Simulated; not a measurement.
# Bi2Te2Se (R-3m): further runs, part 2 of 2

The steps go on from the part before.

### 3 Single point, PBE

File input.yaml:

```yaml
crystal:
  lattice:
    - [2.1609687617, 1.2476358963, 10.5855712543]
    - [-2.1609687617, 1.2476358963, 10.5855712543]
    - [0.0, -2.4952717926, 10.5855712543]
  atoms:
    - { symbol: Bi, position: [0.39172124, 0.39172124, 0.39172124] }
    - { symbol: Bi, position: [0.60827876, 0.60827876, 0.60827876] }
    - { symbol: Te, position: [0.78040487, 0.78040487, 0.78040487] }
    - { symbol: Te, position: [0.21959513, 0.21959513, 0.21959513] }
    - { symbol: Se, position: [0.0, 0.0, 0.0] }
kpoints:
  mp_grid: { grid: [7, 7, 7] }
scf:
  occupations: { method: fermi_dirac, width: 0.05 }
hamiltonian:
  xc: pbe
  pseudopotentials:
    kind: all_electron
    lapw: { basis_error: 0.002 }
    dirac_shells: { Bi: ["4p", "4d"], Se: ["3p"], Te: ["3p", "3d"] }
output:
  forces: true
  stress: true
  eigenvalues: true
```

Potentials or basis: all-electron LAPW, inner shells corrected to Dirac's equation.

The run is started by

```bash
$ dft run input.yaml --threads 4 --pin off --max-ram 12288MiB --backend cpu --events-out ev --progress --plain --runs-dir out
```

Standard output:

```text
Warning: RAYON_NUM_THREADS=4 ignored (pool sized by the plan → 4); use --threads N
LAPW: plane waves up to 7.067 Å⁻¹, error target 2.0e-3 eV per atom; small_component_spin mean_spin; Se in spheres of 1.553 Å, 24 of its electrons in bands, Dirac shells [2p, 3p]; Te in spheres of 1.497 Å, 24 of its electrons in bands, Dirac shells [2p, 3p, 3d]; Bi in spheres of 1.555 Å, 37 of its electrons in bands, Dirac shells [2p, 3p, 4p, 3d, 4d] (how accurate: hamiltonian.pseudopotentials.lapw.basis_error, Limitations)
Engine: dft, aarch64-unknown-linux-gnu
Pseudopotentials: kind: all_electron
Pseudopotential: Bi, LAPW, valence charge 37, lapw/all_electron/scalar/gaussian/Bi, Koelling and Harmon's equation with Dirac's for 2p 3p 4p 3d 4d, gaussian nucleus
Pseudopotential: Te, LAPW, valence charge 24, lapw/all_electron/scalar/gaussian/Te, Koelling and Harmon's equation with Dirac's for 2p 3p 3d, gaussian nucleus
Pseudopotential: Se, LAPW, valence charge 24, lapw/all_electron/scalar/gaussian/Se, Koelling and Harmon's equation with Dirac's for 2p 3p, gaussian nucleus
Functional definition: PBE
  parameter kappa = 0.804
  parameter beta = 0.06672455060314922
  exchange = pbe_x(kappa = kappa, mu = beta*pi^2/3)
  correlation = pbe_c(beta = beta)
Crystal: 5 atoms, lattice volume = 171.239 Å³
Basis set: ecut = 190.26847222386255 eV, 1001 PW (Γ), FFT grids on a1−a3, a2−a3, a3, exchange–correlation at level 2
Bands: 88, of which v1, the nominal top of the filled ones, is band 73 counted from 1 (72 counted from 0)
Symmetry: 12 space group operations
Space group: R-3m (ITA 166), of the structure as read, at distance tolerance 5.6e-5 Å
k-points: 44 of 343
Non-local potential: Bi, projectors of the file, none
Non-local potential: Te, projectors of the file, none
Non-local potential: Se, projectors of the file, none
Initial density: superposition of atomic densities (chi_scale 0.1, normalization cell, long waves 10 % of neutral atoms (reshape's long-wave potential 1.10 eV rms, cloud 2.68 Å wide))
Initial wavefunctions: plane waves of lowest kinetic energy (no species holds an atomic orbital)
Functional: x = pbe(κ = 0.804, μ = 0.2195149727645171), c = pbe(β = 0.06672455060314922)
iter 1 solved again at ethr=1.13e-3 eV; its pass at ethr=1.00e-1 eV (dr2=1.65e0 eV) is discarded
SCF iter   1: F=—  HF=-1610169.995721 eV  |F-HF|=—  |Δ(HF+E_count)|=         —  Δρ=1.99e-2  dr2=1.65e0  ethr=1.13e-3  ⟨swp⟩=2.2  Hψ=23686  notcnv=0
preconditioner: auto → Resta (q_TF=auto, 2.657 Å⁻¹)  ε∞=2.9  [insulator: Δε(μ)=0.661 eV  Ē_g=11.014 eV  σ=0.050 eV  W_gap=1.00  n_scr=50 (ndim 8)  ℏωp=15.0 eV  f_vac=0.169  D(μ)=0.00/eV (n_scr^D=0)  ε∞_Penn≈2.9]
SCF iter   2: F=—  HF=-1610169.522477 eV  |F-HF|=—  |Δ(HF+E_count)|=   4.73e-1  Δρ=7.42e-3  dr2=2.03e-1  ethr=1.13e-3  ⟨swp⟩=2.7  Hψ=12069  notcnv=0
SCF iter   3: F=—  HF=-1610169.521639 eV  |F-HF|=—  |Δ(HF+E_count)|=   8.38e-4  Δρ=5.10e-3  dr2=1.11e-1  ethr=1.39e-4  ⟨swp⟩=2.0  Hψ=11721  notcnv=0
SCF iter   4: F=—  HF=-1610169.533020 eV  |F-HF|=—  |Δ(HF+E_count)|=         —  Δρ=2.83e-3  dr2=1.16e-1  ethr=7.58e-5  ⟨swp⟩=2.0  Hψ=11056  notcnv=0  defer=1
the basis was enlarged: its passes take 60.7 KiB over the memory plan, 4 of 4 planned eigensolver slots
iter 5 solved again at ethr=1.43e-6 eV; its pass at ethr=7.58e-5 eV (dr2=2.09e-3 eV) is discarded
SCF iter   5: F=—  HF=-1610169.524180 eV  |F-HF|=—  |Δ(HF+E_count)|=   8.84e-3  Δρ=5.30e-4  dr2=2.09e-3  ethr=1.43e-6  ⟨swp⟩=2.0  Hψ=18636  notcnv=0
SCF iter   6: F=—  HF=-1610169.523782 eV  |F-HF|=—  |Δ(HF+E_count)|=   3.97e-4  Δρ=2.02e-4  dr2=1.05e-4  ethr=1.43e-6  ⟨swp⟩=2.0  Hψ=11355  notcnv=0
SCF iter   7: F=—  HF=-1610169.523892 eV  |F-HF|=—  |Δ(HF+E_count)|=   1.10e-4  Δρ=7.03e-5  dr2=1.39e-5  ethr=7.19e-8  ⟨swp⟩=3.0  Hψ=11700  notcnv=0
SCF iter   8: F=—  HF=-1610169.523909 eV  |F-HF|=—  |Δ(HF+E_count)|=   1.68e-5  Δρ=2.35e-5  dr2=2.46e-6  ethr=9.53e-9  ⟨swp⟩=3.0  Hψ=11756  notcnv=0
SCF iter   9: F=—  HF=-1610169.523911 eV  |F-HF|=—  |Δ(HF+E_count)|=   1.98e-6  Δρ=7.47e-6  dr2=2.65e-7  ethr=1.69e-9  ⟨swp⟩=3.0  Hψ=11805  notcnv=0
SCF iter  10: F=-1610169.523911 eV  HF=-1610169.523911 eV  |F-HF|=3.89e-8  |Δ(HF+E_count)|=   3.13e-7  Δρ=2.74e-6  dr2=2.80e-8  ethr=1.82e-10  ⟨swp⟩=3.0  Hψ=11787  notcnv=0
SCF 1 converged in 10 iterations: F = -1610169.523911 eV  dr2 = 2.80e-8
SCF converged after 10 iterations
Free energy (F): -1610169.523911 eV
Harris-Foulkes:  -1610169.523911 eV  (|F-HF|=3.89e-8)
Internal energy: -1610169.523848 eV  (E = F + TS)
E sigma→0 (E₀):  -1610169.523880 eV
Entropy (-TS):   -0.000063 eV (-0.013 meV/atom)
Fermi energy:    10.611956 eV
--- Per-component energies (eV) ---
  E_band       = -9382.246820
  E_kinetic    = 1830163.427973
  E_xc         = -33676.837278
  E_electrostatic = -3406656.114544  (all electrons and nuclei)
  E_smearing   = -0.000063  (= −TS)
  E_closure    = 0.000000  (closes the sum)
  E_atoms      = -1610150.507819  (free atoms, spherical and without spin; not in F)
  Σ components = -1610169.523911   (vs F -1610169.523911, Δ=0.00e0)
  Basis errors (estimates in eV, not in F): energy 6.7e-4 per atom: plane waves 6.1e-4 (3.4e-4 summed), levels above the bands 4.2e-72, relativity 1.1e-7, radial functions 6.5e-5, core shells 2.3e-8; eigenvalues (radial functions only) 2.2e-5; not estimated: angular momenta, meshes, grids; target (lapw.basis_error) 2.0e-3; muffin-tin radii Se 1.553 Å, Te 1.497 Å, Bi 1.555 Å
--- Forces (eV/Å), atoms counted from 1 ---
  atom   1  Bi     0.00000000    -0.00000000    -0.05193764
  atom   2  Bi     0.00000000     0.00000000     0.05193764
  atom   3  Te     0.00000000    -0.00000000     0.14372876
  atom   4  Te     0.00000000     0.00000000    -0.14372876
  atom   5  Se     0.00000000    -0.00000000    -0.00000000
  max |Σ_I F_I| component: 3.16e-30 eV/Å
--- Stress (GPa, compression-positive) ---
        0.940520       0.000000       0.000000
        0.000000       0.940520      -0.000000
        0.000000      -0.000000       0.866865
  P = ⅓ Tr σ = 0.9160 GPa (9.160 kbar)
--- Band table (eV; the first three rows and the last of 44) ---
  k-point 0: bands = ["-196.9640", "-148.4736", "-148.4736", "-142.7872", "-142.7872", "-137.8685", "-137.8685", "-137.8663", "-137.8663", "-137.8663", "-137.8663", "-137.8659", "-137.8659", "-137.8644", "-137.8644", "-137.8643", "-137.8643", "-137.8643", "-137.8643", "-136.4410", "-136.4245", "-136.4245", "-98.5117", "-98.5117", "-98.5117", "-98.5117", "-98.5063", "-98.5063", "-81.0585", "-81.0585", "-81.0585", "-81.0585", "-81.0553", "-81.0553", "-36.6567", "-36.6538", "-36.6538", "-36.6403", "-36.6403", "-25.8568", "-25.8568", "-25.8563", "-25.8563", "-25.8506", "-25.8506", "-25.8502", "-25.8502", "-25.8475", "-25.8473", "-12.4993", "-12.4993", "-12.4971", "-12.4971", "-12.4894", "-12.4877", "-12.4856", "-12.4856", "-12.4817", "-12.4817", "-3.1501", "-1.9808", "-1.1373", "1.7226", "2.1637", "8.5519", "8.6408", "8.6408", "8.6730", "9.3460", "9.3460", "9.7415", "9.7415", "10.3578", "10.8318", "11.7563", "11.7563", "12.5762", "12.9250", "12.9250", "16.2326", "16.8884", "16.9961", "16.9961", "17.0098", "17.8065", "17.8065", "18.3703", "18.5050"]
  k-point 1: bands = ["-196.9640", "-148.4736", "-148.4736", "-142.7872", "-142.7872", "-137.8685", "-137.8685", "-137.8663", "-137.8663", "-137.8663", "-137.8663", "-137.8659", "-137.8659", "-137.8644", "-137.8644", "-137.8643", "-137.8643", "-137.8643", "-137.8643", "-136.4410", "-136.4245", "-136.4245", "-98.5117", "-98.5117", "-98.5117", "-98.5117", "-98.5063", "-98.5063", "-81.0585", "-81.0585", "-81.0585", "-81.0585", "-81.0553", "-81.0553", "-36.6567", "-36.6538", "-36.6538", "-36.6403", "-36.6402", "-25.8567", "-25.8565", "-25.8564", "-25.8561", "-25.8507", "-25.8506", "-25.8503", "-25.8502", "-25.8474", "-25.8472", "-12.5010", "-12.4983", "-12.4964", "-12.4943", "-12.4884", "-12.4876", "-12.4861", "-12.4854", "-12.4831", "-12.4816", "-2.9910", "-1.8147", "-1.0404", "1.6219", "1.9617", "7.6150", "7.9001", "8.2538", "8.4049", "9.1871", "9.3744", "9.6116", "9.6395", "9.8474", "11.7190", "12.2137", "12.2864", "12.6695", "13.0465", "13.3525", "15.6595", "16.2661", "17.1995", "17.2134", "17.3472", "17.9102", "18.0406", "18.2535", "19.3931"]
  k-point 2: bands = ["-196.9640", "-148.4736", "-148.4736", "-142.7872", "-142.7872", "-137.8685", "-137.8685", "-137.8663", "-137.8663", "-137.8663", "-137.8663", "-137.8659", "-137.8659", "-137.8644", "-137.8644", "-137.8643", "-137.8643", "-137.8643", "-137.8643", "-136.4410", "-136.4245", "-136.4245", "-98.5117", "-98.5117", "-98.5117", "-98.5117", "-98.5063", "-98.5063", "-81.0585", "-81.0585", "-81.0585", "-81.0585", "-81.0553", "-81.0553", "-36.6567", "-36.6538", "-36.6538", "-36.6403", "-36.6402", "-25.8567", "-25.8564", "-25.8560", "-25.8556", "-25.8508", "-25.8506", "-25.8505", "-25.8501", "-25.8470", "-25.8469", "-12.5059", "-12.5020", "-12.4917", "-12.4916", "-12.4892", "-12.4875", "-12.4849", "-12.4827", "-12.4809", "-12.4804", "-2.5503", "-1.3555", "-0.8093", "1.1574", "1.4950", "6.4141", "7.3319", "7.5206", "7.7011", "8.6048", "8.6457", "9.4198", "9.6007", "9.9282", "11.5425", "12.4734", "12.7018", "13.2598", "13.6380", "14.4566", "14.7997", "16.6306", "16.9427", "17.9529", "18.1310", "18.2072", "18.5530", "19.0807", "19.6528"]
  k-point 43: bands = ["-196.9640", "-148.4736", "-148.4736", "-142.7872", "-142.7872", "-137.8685", "-137.8685", "-137.8663", "-137.8663", "-137.8663", "-137.8663", "-137.8659", "-137.8659", "-137.8644", "-137.8644", "-137.8643", "-137.8643", "-137.8643", "-137.8643", "-136.4410", "-136.4245", "-136.4245", "-98.5117", "-98.5117", "-98.5117", "-98.5117", "-98.5063", "-98.5063", "-81.0585", "-81.0585", "-81.0585", "-81.0585", "-81.0553", "-81.0553", "-36.6567", "-36.6538", "-36.6538", "-36.6403", "-36.6402", "-25.8567", "-25.8565", "-25.8564", "-25.8561", "-25.8507", "-25.8506", "-25.8503", "-25.8502", "-25.8474", "-25.8472", "-12.5010", "-12.4983", "-12.4964", "-12.4943", "-12.4884", "-12.4876", "-12.4861", "-12.4855", "-12.4831", "-12.4816", "-2.9790", "-1.8962", "-0.9172", "1.3530", "2.1855", "7.5600", "8.1558", "8.2703", "8.4184", "8.7620", "9.0760", "9.7454", "9.7935", "10.2062", "11.4478", "12.0670", "12.2661", "12.8619", "13.1666", "13.3798", "15.7157", "16.4188", "16.7971", "17.2106", "17.3131", "17.6976", "18.1754", "18.6366", "19.0010"]
```

Wall time 47 s (4 threads of Arm Neoverse N1, shared host); peak memory 0.98 GiB.

Results:

| Quantity | Value |
| --- | --- |
| Free energy | -1610169.5239 eV |
| Pressure | 0.9 GPa |
| Largest force | 0.144 eV/Å |
| Band gap on the k mesh | 0.47 eV, direct |

Forces on the atoms (eV/Å):
```
Bi   0.000  0.000 -0.052
Bi   0.000  0.000  0.052
Te   0.000  0.000  0.144
Te   0.000  0.000 -0.144
Se   0.000  0.000  0.000
```

Caveat: spin-orbit coupling is left out, which as a rule narrows the gap of such compounds by several tenths of an eV; an odd mesh through Γ misses points on the zone boundary, where band edges often lie.
